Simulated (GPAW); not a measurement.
MnS:

```
Mn S
1.0
     0.00000    2.47346    2.47346
     2.47346    0.00000    2.47346
     2.47346    2.47346    0.00000
Mn S
1 1
Direct
  0.00000 0.00000 0.00000
  0.75000 0.75000 0.75000
```

The cell is a database's computed one.

* Program: GPAW 26.7.0
* Task: relaxation of cell and atoms
* Functional: revPBE
* Dispersion: D4
* Potentials or basis: the program's PAW data sets (release 1.2.1) made for this functional
* Cutoff: 600 eV
* Basis: pw
* k mesh: 9 × 9 × 9
* Occupations: fermi-dirac, width 0.05 eV
* Spin: collinear spin, ferromagnetic start
* Starting moments: [4.0, 0.0] μB

At the start: pressure -3.2 GPa; volume 15.13 Å³/atom.

Task: Where does the relaxation end?

Result: Over 4 steps the energy falls by 3.2 meV/atom and the volume is 14.79 Å³/atom (-2.2 %); space group F-43m (No. 216, to 0.05 Å); moment 0.18 μB per cell.

The path:
```
step  energy change (eV)  largest force (eV/Å)  pressure (GPa)  volume (Å³)
   1              0.0000                0.0000           -3.17        30.27
   2             -0.0024                0.0000           -2.55        30.13
   3             -0.0053                0.0000           -1.40        29.89
   4             -0.0065                0.0000            0.08        29.59
```

Final structure:
```
Mn S
1.0
     0.00000    2.45489    2.45489
     2.45489    0.00000    2.45489
     2.45489    2.45489    0.00000
Mn S
1 1
Cartesian
  0.0000 0.0000 0.0000
  3.6823 3.6823 3.6823
```

Caveat: each step starts from the last one's moments, so a moment once lost doesn't come back; the real-space grid changes only in steps as the cell moves; the moment fell far below its start of 4 μB, so a state of higher moment may lie lower in energy; pairwise dispersion overbinds metals, which lowers pressure and volume.

Run time: the revPBE+D4 cell relaxation behind this (2 atoms in its input) took 4.6 min of wall time on one thread of Arm Neoverse V1. The host was shared, so the time is rough.
